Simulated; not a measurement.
AlN: a film clamped to a substrate

Theory: DFT PBE, scalar-relativistic, plane waves, PAW. Cutoff 420 eV, Γ-centred 12×12×6 k-points, Gaussian smearing of 0.05 eV. No spin polarisation. Energies are free energies at this smearing, counted from the undisturbed cell; pressure is positive in compression.

Reference structure (relaxed at this level):

```
CELL_PARAMETERS angstrom
3.13024 0.00000 0.00000
-1.56512 2.71087 0.00000
0.00000 0.00000 5.01798
ATOMIC_POSITIONS crystal
Al 0.33333 0.66667 0.00173
Al 0.66667 0.33333 0.50173
N 0.33333 0.66667 0.38327
N 0.66667 0.33333 0.88327
```

The cell (4 atoms, V0 = 42.58 Å³) is strained by p along both x and y and by q along z, fractional coordinates fixed. τp = (1/V0) ∂E/∂p = (σxx + σyy)(1 + p)(1 + q) and τq = (1/V0) ∂E/∂q = σzz(1 + p)², with tension positive.

| p | q | ΔE (meV/atom) | τp (GPa) | τq (GPa) |
| --- | --- | --- | --- | --- |
| 0.000 | 0.000 | 0.00 | -0.01 | -0.01 |
| -0.040 | 0.000 | 63.39 | -50.46 | -5.34 |
| 0.040 | 0.000 | 50.42 | 35.83 | 4.70 |
| 0.000 | -0.040 | 25.42 | -5.46 | -20.14 |
| 0.000 | 0.040 | 20.63 | 4.56 | 14.75 |

Question: Get the second derivatives of the energy density.

Answer: Central differences give A = ∂τp/∂p = 1079 GPa (C11 + C22 + 2 C12), C = ∂τq/∂q = 436 GPa (C33) and the cross term B = ∂τq/∂p = 126 GPa (C13 + C23); ∂τp/∂q = 125 GPa must equal B, and any difference shows higher-order terms. Steps this large leave an error of some per cent of A or C in all of these, which can swamp a small B. The ions are clamped.

Question: A film of this crystal grows with z along the normal on a substrate that imposes p. How does its thickness respond, and what does the misfit cost?

Answer: Count p and q from the stress-free cell. A free surface needs τq = 0, so q = −(B/C) p = -0.29 p. The energy density left is (A − B²/C) p²/2 = M p², with the biaxial modulus M = 521 GPa; a misfit of 1 % costs 3.46 meV/atom, against 3.58 meV/atom if the thickness were held.

At p = 0.080 the energies along q are 234.9 (q = -0.080), 179.4 (q = -0.040), 180.5 (q = 0.000), 222.8 (q = 0.040), 294.6 (q = 0.080) meV/atom.

Question: Does the linear rule hold at this misfit?

Answer: A parabola through the lowest point and its neighbours has its minimum at q = -0.021, 172.9 meV/atom. With the stress left in the starting cell, τp0 and τq0, linear elasticity gives q = −(τq0 + Bp)/C = -0.023 and E = V0(τp0 p + τq0 q + Ap²/2 + Bpq + Cq²/2)/N = 221.6 meV/atom. The energies differ by more than a tenth, so the quadratic law fails here: the gap holds the anharmonic part, with some error from the wide steps. Cubic terms also shift the vertex of so wide a parabola.

Forces appear on the atoms along this scan, and letting them relax would lower the energy and soften the response.

In-plane strain dominates the misfit energy: letting the thickness adjust lowers the cost at 1 % only from 3.58 to 3.46 meV/atom, because the cross term is small beside both direct stiffnesses. Along either axis, compression costs more than equal extension. Shortening the strong, polar Al–N bonds meets steeply rising overlap repulsion, while stretching them moves towards the softer side of the bonding potential. The same asymmetry explains why the quadratic law overestimates the energy at large tensile misfit; for a compressive film it would probably err the other way.

The thickness response of -0.29 p is clearly weaker than that known for wurtzite AlN. The likely cause is the frozen internal parameter: when the Al and N sublattices can shift along the polar axis, bond bending replaces part of the bond stretching, which raises the cross coupling and lowers the axial stiffness. The coefficient is therefore no quantitative prediction for a real film. Nor does the elastic energy alone fix a critical thickness, which also depends on the cost of misfit dislocations.

Time and hardware: 25 of the runs behind this (PBE single point; inputs of 4 atoms) took 1.4 to 5.7 s of wall time each (median 1.7 s), on 1 to 2 threads of AMD EPYC 7R43 (Zen 3) or Arm Neoverse V1. Launch command of the longest: `dft run input.yaml --threads 1 --pin off --max-ram 2560MiB --backend cpu --events-out ev --progress --plain --runs-dir out`. The hosts were shared with other jobs. The program was a development build.
